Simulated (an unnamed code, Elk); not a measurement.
# Band structure of W

```
W
1.0
     0.00000    2.03000    2.03000
     2.03000    0.00000    2.03000
     2.03000    2.03000    0.00000
W
1
Cartesian
  0.0000 0.0000 0.0000
```

The geometry is COD entry 1534935, unchecked; take it as a test cell.

Spin–orbit coupling is left out, though it moves levels of the heavy atoms by tenths of an eV or more.

The calculation used Elk 11.2.3 with local patches, DFT, PBE, all-electron APW+lo, Dirac cores, scalar-relativistic bands.

The runs use a Γ-centred 14×14×14 k mesh, Fermi–Dirac smearing of 0.0816 eV, R·Kmax = 8 on the mean sphere radius, lmax = 10, no spin polarisation; the unnamed code's LAPW agrees with Elk's plain run of this crystal in finding no gap (where the two part, Elk's levels and gaps are left out).

Points in fractions of the reciprocal vectors of this cell: Γ (0, 0, 0), X (0.5, 0, 0.5), U (0.625, 0.25, 0.625), K (0.375, 0.375, 0.75), L (0.5, 0.5, 0.5), W (0.5, 0.25, 0.75). The path joins them by straight lines in the order Γ–X–U–K–Γ–L–W–X; legs that retrace an earlier one aren't tabulated. Energies are in eV from the Fermi level.

Problem. Is there a gap?

Solution. none: bands cross the Fermi level, a metal.

Problem. List the levels between -5 and 5 eV at the symmetry points.

Solution. 
Γ: -0.54 (×3), 2.52 (×2)
X: -4.40, 2.96, 4.89
U: -4.24, -3.21, -0.13, 2.57, 4.55
K: -4.24, -3.21, -0.13, 2.57, 4.55
L: -0.75 (×2), 0.59, 4.92 (×2)
W: -3.64, -1.97 (×2), 1.26

Wall times: unnamed code, 25 s on one thread of Arm Neoverse V2; time covers all that its run computed. Some hosts were shared with other jobs. The unnamed code was a development build.
